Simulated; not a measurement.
**Bi₂Se₃ (R-3m), a film clamped to a substrate**

Computed with an electronic-structure code, DFT PBE, scalar-relativistic, plane waves, PAW. Cutoff 420 eV, Γ-centred 6×6×6 k-points, Gaussian smearing of 0.05 eV. Spin–orbit coupling is left out, which can shift energies with elements as heavy as these. No spin polarisation. Energies are free energies at this smearing, counted from the undisturbed cell; pressure is positive in compression.

The starting cell (relaxed at this level):

```
Bi Se
1.0
     2.09366    1.20877   10.43403
    -2.09366    1.20877   10.43403
     0.00000   -2.41755   10.43403
Bi Se
2 3
Cartesian
  0.0000 0.0000 12.3829
  0.0000 0.0000 18.9192
  0.0000 0.0000 0.0000
  0.0000 0.0000 6.9187
  0.0000 0.0000 24.3834
```

The cell holds layers and no dispersion correction was added, so their binding is poorly described.

The cell (5 atoms, V0 = 158.44 Å³) is strained by p along both x and y and by q along z, fractional coordinates fixed. τp = (1/V0) ∂E/∂p = (σxx + σyy)(1 + p)(1 + q) and τq = (1/V0) ∂E/∂q = σzz(1 + p)², with tension positive.

| p | q | ΔE (meV/atom) | τp (GPa) | τq (GPa) |
| --- | --- | --- | --- | --- |
| 0.000 | 0.000 | 0.00 | 0.00 | 0.00 |
| -0.025 | 0.000 | 15.78 | -6.58 | -2.13 |
| 0.025 | 0.000 | 14.03 | 5.50 | 1.75 |
| 0.000 | -0.025 | 4.56 | -2.05 | -1.86 |
| 0.000 | 0.025 | 4.37 | 1.82 | 1.75 |

Task: Get the second derivatives of the energy density.

Result: Central differences give A = ∂τp/∂p = 242 GPa (C11 + C22 + 2 C12), C = ∂τq/∂q = 72 GPa (C33) and the cross term B = ∂τq/∂p = 78 GPa (C13 + C23); ∂τp/∂q = 77 GPa must equal B, and any difference shows higher-order terms. The ions are clamped.

Task: A film of this crystal grows with z along the normal on a substrate that imposes p. How does its thickness respond, and what does the misfit cost?

Result: Count p and q from the stress-free cell. A free surface needs τq = 0, so q = −(B/C) p = -1.08 p. The energy density left is (A − B²/C) p²/2 = M p², with the biaxial modulus M = 79 GPa; a misfit of 1 % costs 1.56 meV/atom, against 2.39 meV/atom if the thickness were held.

Forces appear on the atoms along this scan, and letting them relax would lower the energy and soften the response.

Letting the thickness adjust lowers the cost of a 1 % misfit from 2.39 to 1.56 meV/atom, because in-plane and normal strain are strongly coupled. The Bi–Se bonds within each quintuple layer run obliquely to the plane, so stretching the layer laterally can be partly offset by flattening it. The larger stress magnitudes in compression than in tension, for both strain directions, reflect the usual anharmonic steepening of short-range repulsion.

The normal stiffness of 72 GPa should not be read as the strength of interlayer binding. Fixed fractional coordinates spread the normal strain uniformly, forcing the stiff Bi–Se bonds to deform along with the weak gap between quintuple layers, whereas in the real crystal the gap would take up most of it. The thickness ratio of 1.08 is thus a property of this imposed deformation, and a real film would probably contract less under tensile misfit, since its gap need not shrink in proportion to the layers. The scan also doesn't separate C11 from C12, so it gives no uniaxial in-plane stiffness.

Run times: 25 of the runs behind this (PBE single point; inputs of 5 atoms) took 3 to 5.2 s of wall time each (median 3.7 s), on 2 threads of Intel Xeon 6975P-C (Granite Rapids). Launch command: `dft run input.yaml --threads 2 --pin off --max-ram 5120MiB --backend cpu --events-out ev --progress --plain --runs-dir out`. The hosts were shared, so the times are rough. The program was a development build.
